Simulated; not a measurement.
# Hf12HF: reference runs

Reference runs on Hf12HF: the cell as given.

Everything below comes from runs of the program. Logs are shortened: lines on timing, memory, paths and dates and some standing lists are left out, and cuts for length are marked.

## (1) The cell of the first run

The cell holds a slab with vacuum, 14 atoms: a = 6.253 Å, b = 6.253 Å, c = 24.035 Å, α = 90.00°, β = 90.00°, γ = 109.47°.

## (2) Single point, PBE

Input file input.yaml:

```yaml
crystal:
  lattice:
    - [6.2527034153, 0.0, 0.0]
    - [-2.0842344718, 5.8951053143, 0.0]
    - [0.0, 0.0, 24.0354109602]
  atoms:
    - { symbol: Hf, position: [0.25, 0.25, 0.332842239] }
    - { symbol: Hf, position: [0.25, 0.75, 0.332842239] }
    - { symbol: Hf, position: [0.75, 0.25, 0.332842239] }
    - { symbol: Hf, position: [0.75, 0.75, 0.332842239] }
    - { symbol: Hf, position: [0.5, 0.5, 0.4390461847] }
    - { symbol: Hf, position: [0.5, 0.0, 0.4390461847] }
    - { symbol: Hf, position: [0.0, 0.5, 0.4390461847] }
    - { symbol: Hf, position: [0.0, 0.0, 0.4390461847] }
    - { symbol: Hf, position: [0.75, 0.75, 0.5452501304] }
    - { symbol: Hf, position: [0.75, 0.25, 0.5452501304] }
    - { symbol: Hf, position: [0.25, 0.75, 0.5452501304] }
    - { symbol: Hf, position: [0.25, 0.25, 0.5452501304] }
    - { symbol: F, position: [0.9166666667, 0.5833333333, 0.6638293386] }
    - { symbol: H, position: [0.9166666667, 0.5833333333, 0.6251322678] }
hamiltonian:
  xc: pbe
  pseudopotentials: { kind: paw }
kpoints:
  mp_grid: { grid: [5, 5, 1] }
scf:
  occupations: { method: fermi_dirac, width: 0.05 }
output:
  forces: true
  eigenvalues: true
efield:
  axis: 3
  dipole_correction: true
  ramp_width: 0.04
```

Potentials or basis: built-in PAW.

Run with:

```sh
> dft run input.yaml --threads 4 --pin off --max-ram 11264MiB --backend cpu --events-out ev --progress --plain --runs-dir out
```

The log of the run:

```text
Warning: RAYON_NUM_THREADS=4 ignored (pool sized by the plan → 4); use --threads N
Engine: dft, aarch64-unknown-linux-gnu
[... 84 lines left out ...]
  k-point 1: bands = ["-59.1726", "-59.1550", "-59.1332", "-59.1317", "-59.1287", "-59.1146", "-59.1124", "-59.1024", "-58.6329", "-58.6115", "-58.6070", "-58.5898", "-28.0177", "-28.0071", "-27.9989", "-27.9893", "-27.9804", "-27.9679", "-27.9520", "-27.9106", "-27.8917", "-27.8894", "-27.8507", "-27.8409", "-27.8330", "-27.8167", "-27.8008", "-27.7944", "-27.5972", "-27.5910", "-27.5685", "-27.5561", "-27.5536", "-27.5258", "-27.5107", "-27.4729", "-27.4658", "-27.4531", "-27.4427", "-27.2918", "-27.2110", "-27.1912", "-27.1879", "-27.1583", "-27.0876", "-27.0801", "-27.0414", "-27.0221", "-22.3054", "-9.1832", "-9.1808", "-9.1726", "-9.1577", "-9.1528", "-9.1525", "-9.1494", "-9.1485", "-9.1473", "-9.1451", "-9.1440", "-9.1426", "-9.1423", "-9.1413", "-9.1371", "-9.1370", "-9.1358", "-9.1312", "-9.1310", "-9.1308", "-9.1296", "-9.1295", "-9.1277", "-9.1268", "-9.1244", "-9.1233", "-9.1211", "-9.1208", "-9.1203", "-9.1149", "-9.1136", "-9.1129", "-9.1122", "-9.1113", "-9.1107", "-9.1074", "-9.1066", "-9.1061", "-9.1055", "-9.1037", "-9.1023", "-9.1003", "-9.0995", "-9.0952", "-9.0929", "-9.0906", "-9.0894", "-9.0867", "-9.0807", "-9.0806", "-9.0752", "-9.0695", "-9.0673", "-9.0647", "-9.0569", "-9.0508", "-8.6328", "-8.6287", "-8.6227", "-8.6186", "-8.6136", "-8.6113", "-8.6110", "-8.6086", "-8.6060", "-8.6056", "-8.6039", "-8.5996", "-8.5830", "-8.5819", "-8.5815", "-8.5805", "-8.5794", "-8.5783", "-8.5781", "-8.5778", "-8.5771", "-8.5754", "-8.5751", "-8.5744", "-8.5722", "-8.5721", "-8.5709", "-8.5707", "-5.8562", "-3.0592", "-2.0502", "-2.0384", "-1.7493", "-0.4048", "-0.3749", "0.1016", "0.2586", "0.3955", "0.4319", "0.8942", "0.9950", "1.0664", "1.0771", "1.2910", "2.1482", "2.3180", "2.4203", "2.6282", "2.6422", "2.6531", "2.6731", "2.6917", "2.9300", "2.9677", "3.0300", "3.0559", "3.1340", "3.1765", "3.2225", "3.2332", "3.4479", "3.4804", "3.5425", "3.9563", "3.9627", "4.2441", "4.2923", "4.3870", "4.9922", "5.0021", "5.1326", "5.6159", "5.7518", "5.9244", "6.1039", "6.2466", "6.3232", "6.4878", "6.5077", "6.5555", "6.6348", "6.6605", "6.7437", "6.8495", "6.8722", "6.9194", "6.9567"]
  k-point 2: bands = ["-59.1707", "-59.1483", "-59.1399", "-59.1308", "-59.1237", "-59.1174", "-59.1140", "-59.1058", "-58.6265", "-58.6179", "-58.6019", "-58.5949", "-27.9894", "-27.9762", "-27.9709", "-27.9576", "-27.9411", "-27.9103", "-27.8924", "-27.8862", "-27.8687", "-27.8467", "-27.8409", "-27.8368", "-27.8328", "-27.8293", "-27.7672", "-27.7615", "-27.7038", "-27.6911", "-27.6669", "-27.6559", "-27.5141", "-27.5084", "-27.5010", "-27.4959", "-27.4805", "-27.4728", "-27.3389", "-27.2571", "-27.2013", "-27.1998", "-27.1939", "-27.1800", "-27.1721", "-27.1680", "-27.0393", "-27.0336", "-22.3054", "-9.1824", "-9.1802", "-9.1713", "-9.1562", "-9.1511", "-9.1496", "-9.1487", "-9.1479", "-9.1466", "-9.1418", "-9.1404", "-9.1390", "-9.1381", "-9.1371", "-9.1362", "-9.1358", "-9.1354", "-9.1317", "-9.1310", "-9.1291", "-9.1286", "-9.1275", "-9.1272", "-9.1235", "-9.1234", "-9.1229", "-9.1221", "-9.1202", "-9.1194", "-9.1175", "-9.1146", "-9.1143", "-9.1130", "-9.1121", "-9.1104", "-9.1102", "-9.1088", "-9.1081", "-9.1076", "-9.1057", "-9.1035", "-9.1029", "-9.0991", "-9.0967", "-9.0937", "-9.0912", "-9.0908", "-9.0877", "-9.0822", "-9.0817", "-9.0794", "-9.0759", "-9.0699", "-9.0681", "-9.0599", "-9.0576", "-8.6286", "-8.6239", "-8.6210", "-8.6134", "-8.6127", "-8.6092", "-8.6066", "-8.6049", "-8.6032", "-8.6008", "-8.5991", "-8.5985", "-8.5909", "-8.5895", "-8.5874", "-8.5850", "-8.5838", "-8.5813", "-8.5803", "-8.5782", "-8.5774", "-8.5768", "-8.5758", "-8.5752", "-8.5749", "-8.5740", "-8.5728", "-8.5718", "-5.8524", "-2.3681", "-2.0500", "-2.0384", "-1.3738", "-1.1011", "-0.3447", "0.2953", "0.5998", "0.6506", "0.9114", "0.9643", "1.2335", "1.4844", "1.5734", "1.8628", "2.1139", "2.2813", "2.3390", "2.4529", "2.4883", "2.5625", "2.6153", "2.6679", "2.8221", "2.9018", "2.9309", "2.9504", "2.9889", "3.0608", "3.0977", "3.1944", "3.2405", "3.2495", "3.4482", "3.6346", "3.6392", "3.7148", "4.0697", "4.6834", "4.7068", "4.7894", "5.0967", "5.1109", "5.3202", "5.4149", "5.5554", "6.2314", "6.2470", "6.2632", "6.3062", "6.3556", "6.3756", "6.4049", "6.5360", "6.6254", "6.6610", "6.7956", "6.9494"]
  k-point 8: bands = ["-59.1684", "-59.1414", "-59.1307", "-59.1306", "-59.1267", "-59.1245", "-59.1144", "-59.1139", "-58.6194", "-58.6094", "-58.6090", "-58.6036", "-27.9371", "-27.9023", "-27.8838", "-27.8834", "-27.8801", "-27.8747", "-27.8638", "-27.8459", "-27.8430", "-27.8404", "-27.8346", "-27.8307", "-27.8278", "-27.8170", "-27.7330", "-27.7189", "-27.6917", "-27.6875", "-27.6818", "-27.6739", "-27.6550", "-27.6525", "-27.6382", "-27.6373", "-27.3864", "-27.3436", "-27.3426", "-27.2160", "-27.2100", "-27.2033", "-27.2028", "-27.1934", "-27.1907", "-27.1889", "-27.1745", "-27.1414", "-22.3053", "-9.1816", "-9.1793", "-9.1695", "-9.1532", "-9.1507", "-9.1464", "-9.1431", "-9.1429", "-9.1409", "-9.1387", "-9.1383", "-9.1381", "-9.1362", "-9.1359", "-9.1355", "-9.1331", "-9.1316", "-9.1303", "-9.1294", "-9.1293", "-9.1287", "-9.1280", "-9.1268", "-9.1258", "-9.1221", "-9.1221", "-9.1208", "-9.1190", "-9.1190", "-9.1176", "-9.1160", "-9.1152", "-9.1142", "-9.1104", "-9.1103", "-9.1100", "-9.1099", "-9.1068", "-9.1045", "-9.1044", "-9.1041", "-9.1016", "-9.1009", "-9.0972", "-9.0972", "-9.0953", "-9.0935", "-9.0897", "-9.0896", "-9.0861", "-9.0841", "-9.0831", "-9.0783", "-9.0718", "-9.0685", "-9.0663", "-8.6150", "-8.6149", "-8.6112", "-8.6103", "-8.6045", "-8.6032", "-8.6030", "-8.6006", "-8.6006", "-8.6002", "-8.5979", "-8.5973", "-8.5972", "-8.5932", "-8.5922", "-8.5918", "-8.5913", "-8.5887", "-8.5879", "-8.5858", "-8.5834", "-8.5829", "-8.5821", "-8.5815", "-8.5731", "-8.5721", "-8.5720", "-8.5712", "-5.8500", "-2.0979", "-2.0476", "-1.9893", "-0.8203", "-0.7500", "-0.0076", "-0.0041", "0.3389", "0.5690", "0.8485", "0.8617", "1.2642", "1.8670", "1.8930", "1.9351", "2.3902", "2.4531", "2.4630", "2.5426", "2.5470", "2.6478", "2.7331", "2.7886", "2.8049", "2.8156", "2.8426", "3.2441", "3.2726", "3.2884", "3.4994", "3.5657", "3.5823", "3.6280", "3.6595", "3.9675", "3.9847", "4.0150", "4.2378", "4.2663", "4.4673", "4.6897", "4.7642", "4.9139", "5.1031", "5.1472", "5.2863", "5.3829", "5.4185", "5.4369", "5.6713", "5.8286", "5.9885", "6.1187", "6.1543", "6.1711", "6.6280", "6.6567", "7.1307"]
```

Run time: 42 s. Hardware: 4 threads of Arm Neoverse V2, shared host; peak memory 3.4 GiB.

Results:

```
Free energy                     : -189470.4023 eV
Largest force                   : 2.279 eV/Å
Band gap on the k mesh          : none (metal or under the smearing width)
Work function of the upper face : 5.16 eV
Work function of the lower face : 4.22 eV
Dipole across the slab          : -0.192 e·Å
```

Forces on the atoms (eV/Å):
```
Hf  -0.003  0.002  0.674
Hf  -0.004 -0.007  0.678
Hf   0.005  0.006  0.678
Hf   0.005 -0.004  0.662
Hf   0.005 -0.008 -0.014
Hf  -0.013  0.009 -0.066
Hf   0.016 -0.011 -0.094
Hf   0.010 -0.002 -0.014
Hf  -0.042  0.029 -0.781
Hf  -0.053  0.075 -0.691
Hf  -0.088  0.025 -0.691
Hf   0.004 -0.003 -0.697
F   -0.085  0.060  2.277
H    0.242 -0.171 -1.922
```

Spin-orbit coupling is left out, which matters for the levels of Hf.
